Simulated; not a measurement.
# BeCo: magnetic orders on spinors, part 2 of 2

Which arrangement of moments is lowest in this cell of BeCo? Methods of the runs shown: PAW and LAPW. Its runs: parallel moments (PAW); parallel moments on spinors (PAW and LAPW); moments marked - in +- held at 45 degrees to the others (PAW and LAPW); moments marked - in +- held at 90 degrees to the others (PAW); moments marked - in +- held at 135 degrees to the others (PAW); moments start +- on spinors (PAW and LAPW).

DFT PBE; a database cell (COD). Earlier steps stand in the parts before.

### 9 Moments start +- on spinors, PAW

The input, input.yaml:

```yaml
crystal:
  lattice:
    - [2.606, 0.0, 0.0]
    - [0.0, 2.606, 0.0]
    - [0.0, 0.0, 5.212]
  atoms:
    - { symbol: Be, position: [0.0, 0.0, 0.0] }
    - { symbol: Be, position: [0.0, 0.0, 0.5] }
    - { symbol: Co, position: [0.5, 0.5, 0.25], spin: 0.4, spin_axis: [0.0, 0.0, 1.0] }
    - { symbol: Co, position: [0.5, 0.5, 0.75], spin: 0.4, spin_axis: [0.0, 0.0, -1.0] }
magnetization:
  noncollinear: true
kpoints:
  mp_grid: { grid: [11, 11, 6] }
scf:
  occupations: { method: fermi_dirac, width: 0.05 }
  lower_state_search: "off"
hamiltonian:
  xc: pbe
  pseudopotentials: { kind: paw }
output:
  eigenvalues: false
  write_density: true
  write_potential: true
  elf: true
  volumetric_format: npy
```

Command:

```
$ dft run input.yaml --threads 2 --pin off --max-ram 6144MiB --backend cpu --events-out ev --progress --plain --runs-dir out
```

Output, cut to the lines that bear on the results:

```text
settings of this run that can trade accuracy for cost: output.eigenvalues: false. Do not mix this run's numbers with those of runs without the same settings; the input reference describes each key
[...]
Pseudopotentials: kind: paw
Pseudopotential: Be, paw, valence charge 2, recommended cutoff 420 eV (normal)
Pseudopotential: Co, paw, valence charge 17, recommended cutoff 420 eV (normal)
Functional definition: PBE
[...]
Crystal: 4 atoms, lattice volume = 35.396 Å³
Basis set: ecut = 420 eV, 677 PW (Γ)
Bands: 46, of which v1, the nominal top of the filled ones, is band 38 counted from 1 (37 counted from 0)
Symmetry: 32 space group operations + 32 with time reversal
[...]
Magnetization: |M| = 0.0000 μB,  M = (+0.0000, +0.0000, +0.0000) μB
Absolute magnetization: 0.2719 μB (∫|m|, with the PAW one-centre terms)
Moment direction: held on its axis by an average over the rotations of spin about it
  site 0: m = (+0.0000, +0.0000, +0.0000) μB, |m| = 0.0000 μB  (R = 0.93 Å)
  site 1: m = (+0.0000, +0.0000, -0.0000) μB, |m| = 0.0000 μB  (R = 0.93 Å)
  site 2: m = (+0.0000, +0.0000, +0.1264) μB, |m| = 0.1264 μB  (R = 0.93 Å)
  site 3: m = (+0.0000, +0.0000, -0.1264) μB, |m| = 0.1264 μB  (R = 0.93 Å)
Free energy (F): -10439.015070 eV
[...]
E sigma→0 (E₀):  -10438.994813 eV
Entropy (-TS):   -0.040515 eV (-10.129 meV/atom)
Fermi energy:    14.356090 eV
[...]
settings of this run that can trade accuracy for cost: output.eigenvalues: false. Do not mix this run's numbers with those of runs without the same settings; the input reference describes each key
```

Run time: 31 s. Hardware: 2 threads of Arm Neoverse V2, shared host; peak memory 0.49 GiB.

Read from it: total moment 0.00 μB; moments (x, y, z) Co3 (0.00, 0.00, 0.13), Co4 (0.00, 0.00, -0.13) μB.

Density in a lattice plane of the grid's cell (edges 2.61 and 5.21 Å, at 0.000 of the third edge), which holds Be.

Ten even steps from ' ' (0.05 e/Å³) to '@' (0.33 e/Å³):
```
::--**##############**--
****##################**
######%%%%%%%%%%%%%%####
######%%%%@@@@@@%%%%####
**####%%%%@@@@@@%%%%####
######%%%%@@@@@@%%%%####
######%%%%%%%%%%%%%%####
****##################**
::--**##############**--
  ::++######**######++::
::--**##############**--
****##################**
######%%%%%%%%%%%%%%####
######%%%%@@@@@@%%%%####
**####%%%%@@@@@@%%%%####
######%%%%@@@@@@%%%%####
######%%%%%%%%%%%%%%####
****##################**
::--**##############**--
  ..++####******####++..
```
Columns run along the first of these edges and rows up along the second, over one cell in 12 and 20 even steps from the bottom left corner. Atoms in the plane (fractional): Be at (0.00, 0.00), Be at (0.00, 0.50).

ELF in the same plane.

Ten even steps from ' ' (0.00) to '@' (0.50):
```
    ::**@@@@@@@@@@**::  
::--**%%@@%%%%%%@@%%**--
%%%%@@@@%%%%##%%%%@@@@%%
@@@@@@%%##########%%@@@@
@@@@%%%%##########%%%%@@
@@@@@@%%##########%%@@@@
##%%@@@@%%%%##%%%%@@@@%%
::--**%%@@%%%%%%@@%%**--
    ::**@@@@@@@@@@**::  
    ..++@@@@@@@@@@++..  
    ::**@@@@@@@@@@**::  
::--**%%@@%%%%%%@@%%**--
##%%@@@@%%%%##%%%%@@@@%%
@@@@@@%%##########%%@@@@
@@@@%%%%##########%%%%@@
@@@@@@%%##########%%@@@@
%%%%@@@@%%%%##%%%%@@@@%%
::--**%%@@%%%%%%@@%%**--
    ::**@@@@@@@@@@**::  
    ..++@@@@@@@@@@++..  
```
Columns run along the first of these edges and rows up along the second, over one cell in 12 and 20 even steps from the bottom left corner. Atoms in the plane (fractional): Be at (0.00, 0.00), Be at (0.00, 0.50).

Both are smooth fields of the valence electrons: close to the nuclei they are not physical.

Maxima of ELF outside the ion cores: 0.50 on the Be–Be line, 1.1 Å from Be; 0.48 in the shell around Be, 0.9 Å from Be; 0.47 beside Be, off the lines to its neighbours, 1.0 Å from Be.

### 10 Moments start +- on spinors, LAPW

input.yaml, as its differences from that of step 9:

```diff
@@ -19,8 +19,4 @@
   xc: pbe
-  pseudopotentials: { kind: paw }
+  pseudopotentials: { kind: all_electron, lapw: { basis_error: 0.0005 } }
 output:
   eigenvalues: false
-  write_density: true
-  write_potential: true
-  elf: true
-  volumetric_format: npy
```

Command:

```
$ dft run input.yaml --threads 2 --pin off --max-ram 6144MiB --backend cpu --events-out ev --progress --plain --runs-dir out
```

Output, cut to the lines that bear on the results:

```text
settings of this run that can trade accuracy for cost: output.eigenvalues: false. Do not mix this run's numbers with those of runs without the same settings; the input reference describes each key
LAPW: plane waves up to 8.849 Å⁻¹, error target 5.0e-4 eV per atom; small_component_spin mean_spin; Be in spheres of 0.954 Å, 4 of its electrons in bands, Dirac shells []; Co in spheres of 1.303 Å, 17 of its electrons in bands, Dirac shells []
[...]
[... 4 set-up lines as earlier in the session ...]
[...]
Crystal: 4 atoms, lattice volume = 35.396 Å³
Basis set: ecut = 298.37173172666803 eV, 419 PW (Γ), exchange–correlation at level 2
[...]
Magnetization: |M| = 0.0000 μB,  M = (-0.0000, +0.0000, +0.0000) μB
Absolute magnetization: 0.2851 μB (∫|m|)
Moment direction: held on its axis by an average over the rotations of spin about it
  site 0: m = (+0.0000, +0.0000, +0.0000) μB, |m| = 0.0000 μB  (R = 0.95 Å)
  site 1: m = (+0.0000, +0.0000, +0.0000) μB, |m| = 0.0000 μB  (R = 0.95 Å)
  site 2: m = (+0.0000, +0.0000, +0.1353) μB, |m| = 0.1353 μB  (R = 1.30 Å)
  site 3: m = (-0.0000, +0.0000, -0.1353) μB, |m| = 0.1353 μB  (R = 1.30 Å)
Free energy (F): -76640.167257 eV
[...]
E sigma→0 (E₀):  -76640.147071 eV
Entropy (-TS):   -0.040371 eV (-10.093 meV/atom)
Fermi energy:    14.817616 eV
[...]
settings of this run that can trade accuracy for cost: output.eigenvalues: false. Do not mix this run's numbers with those of runs without the same settings; the input reference describes each key
```

Wall time 5.1 min (2 threads of Arm Neoverse V2, shared host); peak memory 1.2 GiB.

In short: total moment 0.00 μB; moments (x, y, z) Co3 (0.00, 0.00, 0.14), Co4 (0.00, 0.00, -0.14) μB.

### 11 All runs together

The reference is each method's run with parallel moments; energies are per magnetic atom (2 in the cell).

```
                                                     run  method  energy from the method's reference (meV/magnetic atom)  total moment (μB)  largest site moment (μB)  cycles     time
                             parallel moments on spinors    LAPW                                                     0.0               0.80                      0.43      12    3 min
 moments marked - in +- held at 45 degrees to the others    LAPW                                                     2.0               0.71                      0.40      21  5.4 min
                             moments start +- on spinors    LAPW                                                     8.5               0.00                      0.14      21  5.1 min
                             parallel moments on spinors     PAW                                                     0.0               0.80                      0.43      16     23 s
 moments marked - in +- held at 45 degrees to the others     PAW                                                     2.0               0.71                      0.40      20     37 s
 moments marked - in +- held at 90 degrees to the others     PAW                                                     6.1               0.43                      0.32      20     38 s
moments marked - in +- held at 135 degrees to the others     PAW                                                     8.1               0.16                      0.19      16     28 s
                             moments start +- on spinors     PAW                                                     8.4               0.00                      0.13      20     31 s
```

### 12 What came out

What follows sums up all 2 parts.

| quantity | value |
| --- | --- |
| lowest (LAPW) | parallel moments on spinors, 0.0 meV a magnetic atom from the reference |
| lowest (PAW) | parallel moments on spinors, 0.0 meV a magnetic atom from the reference |

What this shows: By LAPW the lowest run is «parallel moments on spinors», 2.0 meV a magnetic atom under «moments marked - in +- held at 45 degrees to the others». By PAW the lowest run is «parallel moments on spinors», 2.0 meV a magnetic atom under «moments marked - in +- held at 45 degrees to the others». A run can end in another pattern than it began with. Only this cell's orders were tried, so longer waves of spin are out of reach. Other magnetic orders may lie lower; this is the state that the run reached. The k mesh (11×11×6) wasn't tested for convergence.
